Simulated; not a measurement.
## Cu: the effect of functional

The system is Cu.

```xyz
2
Lattice="1.2185 -3.9764 0.0000 1.2185 3.9764 0.0000 0.0000 0.0000 2.4755" Properties=species:S:1:pos:R:3 pbc="T T T"
Cu    1.2185   -2.9118    1.8566
Cu    1.2185    2.9118    0.6189
```

This isn't the form of Cu at room conditions, which is fcc.

Alike in all runs:

| Property | Result |
| --- | --- |
| Program | unnamed code |
| Task | band structure |
| Potentials or basis | all-electron LAPW, scalar-relativistic |
| Basis error allowed | 0.001 eV/atom |
| k mesh | 11 × 11 × 11 |
| Occupations | fermi-dirac, width 0.05 eV |
| Spin | no spin polarisation |

```tsv
functional	cutoff	pressure (GPa)	largest force (eV/Å)
PBEsol	329 eV (chosen from the basis error)	?	?
LDA	330 eV (chosen from the basis error)	-7.6	0.04
r2SCAN	329 eV (chosen from the basis error)	0.2	0.01
```

Question: What does the run with functional PBEsol give?

Answer: Pressure -1.5 GPa; largest force 0.01 eV/Å.

Run times: 3 timed runs behind this (inputs of 2 atoms) took 51 s to 2.4 min of wall time each, on one thread of AMD EPYC 7R43 (Zen 3) or Intel Xeon at 2.5 GHz (Skylake/Cascade Lake). The hosts were shared, so the times are rough. The program was a development build.
